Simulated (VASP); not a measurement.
# Sn2Ir: density of states with BLYP

Crystal: Sn2Ir.

```
Ir Sn
1.0
     0.00000    3.16900    3.16900
     3.16900    0.00000    3.16900
     3.16900    3.16900    0.00000
Ir Sn
1 2
Direct
  0.00000 0.00000 0.00000
  0.75000 0.75000 0.75000
  0.25000 0.25000 0.25000
```

```yaml
Program: VASP 6.6.1
Task: density of states
Functional: BLYP
Potentials_or_basis: VASP PAW PBE potentials, release 64 (Ir, Sn_d)
Cutoff: 520 eV
k_mesh: 7 × 7 × 7
Occupations: methfessel-paxton, width 0.2 eV
Spin: no spin polarisation
Further_INCAR_settings: ALGO = Normal; EDIFF = 1.00e-06; NBANDS = 26
```

```
Pressure                                              : 13.1 GPa
Band gap on the k mesh                                : none (metal or under the smearing width)
Valence electrons inside the program's atomic spheres : Ir 8.54; Sn 12.37
```

Levels at points of the mesh, in eV from the Fermi level:
```
           k point  band 15  band 16  band 17  band 18  band 19  band 20  band 21  band 22
(0.00, 0.00, 0.00)    -2.38    -2.12    -2.12     3.67     3.67     3.67     3.97     3.97
```

States per cell in windows of 1 eV (zero at the Fermi level; states under -8 eV left out):
```
from (eV)  total  Ir1_d  Sn2_p  Sn3_p  Sn2_s  Sn3_s  Ir1_p
     -8.0   1.41   0.15   0.03   0.03   0.38   0.38   0.06
     -7.0   0.65   0.14   0.03   0.03   0.14   0.14   0.01
     -6.0   0.56   0.09   0.07   0.07   0.03   0.03   0.01
     -5.0   1.62   0.55   0.21   0.21   0.02   0.02   0.04
     -4.0   2.81   1.38   0.31   0.31   0.02   0.02   0.05
     -3.0   3.97   2.72   0.18   0.18   0.02   0.02   0.06
     -2.0   2.05   1.38   0.08   0.08   0.03   0.03   0.06
     -1.0   1.97   0.83   0.19   0.19   0.04   0.04   0.17
      0.0   0.73   0.19   0.09   0.09   0.04   0.04   0.08
      1.0   1.66   0.43   0.18   0.18   0.14   0.14   0.11
      2.0   0.89   0.24   0.10   0.10   0.07   0.07   0.04
      3.0   1.07   0.21   0.12   0.12   0.07   0.07   0.04
      4.0   2.12   0.46   0.31   0.31   0.03   0.03   0.03
      5.0   2.47   0.28   0.39   0.39   0.03   0.03   0.06
      6.0   1.57   0.13   0.31   0.31   0.02   0.02   0.06
      7.0   1.01   0.06   0.16   0.16   0.01   0.01   0.08
```

Wall time 52 s on 1 thread of Intel(R) Xeon(R) Platinum 8259CL CPU @ 2.50GHz (Skylake/Cascade Lake), with other jobs on the host, peak memory 0.21 GiB.

Caveat: the PAW data sets were made with another functional, which shifts forces and pressure a little. The run has no spin-orbit coupling, so splittings on Ir are missing.
